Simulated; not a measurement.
## Defect calculation, host SnS₂

Method: DFT PBE, scalar-relativistic, plane waves, PAW. Settings: 420 eV cutoff, 2×2×2 k-mesh, shifted by half a step, Gaussian smearing of 0.01 eV, collinear spin in charge -1 alone.

Host crystal, relaxed:

```
Sn S
1.0
     3.70312    0.00000    0.00000
    -1.85156    3.20700    0.00000
     0.00000    0.00000    6.82768
Sn S
1 2
Direct
  0.00000 0.00000 0.00000
  0.33333 0.66667 0.21645
  0.66667 0.33333 0.78355
```

Supercell of 48 atoms, rows in host cell vectors: 3 2 1; -1 2 -1; -3 -2 1. Atoms relax at the host's cell, keeping the symmetry that the supercell leaves at the site. The cell is small, so energies carry finite-size errors of tenths of an eV. The host's Kohn–Sham gap is 1.53 eV. Atoms are taken from and returned to the elements' standard states. Charged cells are corrected for image charges with the computed static dielectric tensor (mean 12.3) and aligned with the host's potential at far atoms (alignment terms reach 0.05 eV; the program doubts the alignment in some charges, where it is up to 0.05 eV). No band-filling term is added, and the Fermi level counts from the host's valence band top.

The defect is a foreign atom on a Sn site at (0.000, 0.000, 0.000) of the host cell.

```json
{"charge": "0", "E_f at the valence band top (eV)": "0.26", "over the neutral state (eV)": "0.00", "moment (μB)": "0.00", "largest move (Å)": "0.32", "atoms near the site": "6 S at 2.90 Å"}
{"charge": "-1", "E_f at the valence band top (eV)": "0.50", "over the neutral state (eV)": "0.24", "moment (μB)": "0.50", "largest move (Å)": "0.31", "atoms near the site": "4 S at 2.88 Å, 2 S at 2.89 Å"}
{"charge": "-2", "E_f at the valence band top (eV)": "1.23", "over the neutral state (eV)": "0.97", "moment (μB)": "0.00", "largest move (Å)": "0.31", "atoms near the site": "6 S at 2.89 Å"}
```

Among the charges computed the stable one is 0 at the valence band top, changing to -1 at 0.24 eV, changing to -2 at 0.73 eV. In charge 0, -1 the cell has partly filled bands: a level of the defect may be part filled, the carrier may sit in the host's bands, or levels may cross between the k points, so transitions that involve it are doubtful. Fractional moments come from partly filled bands of the small cell.

(1) Which element is it? Judge by the nearest distance in charge 0 and covalent radii.
A. Ge
B. Sr
C. Pd
D. Al
E. Pt

Answers

(1) B. The nearest neighbour is S at 2.90 Å, and the summed covalent radii with S are 2.26 Å for Al, 2.25 Å for Ge, 2.44 Å for Pd, 2.41 Å for Pt, 3.00 Å for Sr, so Sr fits best. Bonds can miss such sums by a tenth of an ångström or more.

Cost: 7 of the runs behind this needed 2.9 s to 6.4 min of wall time each (median 53 s), on 1 to 10 threads of Arm Neoverse V1 or Intel Xeon Platinum 8259CL (Skylake/Cascade Lake), where recorded. Of these: PBE single point, 53 s on 4 threads; PBE relaxation (3 runs), 3.5 to 6.4 min each on 4 threads. Launch command of the longest: `dft run input.yaml --threads 4 --pin off --max-ram 6144MiB --backend cpu --events-out ev --progress --plain --runs-dir out`. This isn't a like-for-like benchmark. Some machines were shared, so the times are rough. The program was a development build.
